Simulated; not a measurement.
**Zr: from pressures at one cell to lattice constants**

```
Zr
1.0
     3.23200    0.00000    0.00000
    -1.61600    2.79899    0.00000
     0.00000    0.00000    5.14700
Zr
2
Direct
  0.33333 0.66667 0.25000
  0.66667 0.33333 0.75000
```

The cell is COD entry 9008523, as deposited and not checked against the literature; nothing was relaxed.

All-electron LAPW, scalar-relativistic.

Numerical set-up: a Γ-centred 13×13×7 k mesh, Fermi–Dirac smearing of 0.03 eV, basis error target 0.25 meV/atom, no spin polarisation.

With PBE, a Birch–Murnaghan fit over five volumes gives V0 = 23.40 Å³/atom, B0 = 93.5 GPa and B0′ = 3.18. At the listed cell (23.28 Å³/atom) the functionals give these pressures:

```
functional  P (GPa)
       PBE     0.50
       LDA    -6.09
    PBEsol    -3.27
    r²SCAN     0.93
```

(1) Taking the stiffness at this cell, B = B0 + B0′P = 95.1 GPa, to hold for all functionals, estimate each one's zero-pressure volume for this shape.

(2) A second PBEsol run at V/V(cell) = 0.96 gives 0.57 GPa. Use both PBEsol points to improve its estimate.

Results:

(1) Murnaghan's form from the cell, V0 = V (1 − B0′P/B)^(−1/B0′), gives LDA 21.96, PBEsol 22.53, r²SCAN 23.51 Å³/atom, against 23.40 for PBE; in length, LDA -2.1 %, PBEsol -1.3 %, r²SCAN +0.2 % from PBE. Each functional's own stiffness differs, by 20 to 30 % at times, and the shifts of volume are uncertain by as much.

(2) The mean modulus over that step is −ΔP/Δln V = 94 GPa. A Murnaghan curve with the same B0′ through both points has B0 = 98 GPa and V0 = 22.48 Å³/atom, which replaces the first estimate of 22.53.

Run times: 9 timed runs behind this (inputs of 2 atoms) took 11 to 38 s of wall time each (median 19 s), on one thread of Arm Neoverse V1 or Intel Xeon 6975P-C (Granite Rapids). Launch command: `dft run input.yaml --threads 1 --pin off --max-ram 2048MiB --backend cpu --events-out ev --progress --plain --runs-dir out`. The hosts were shared, and the program was a development build.
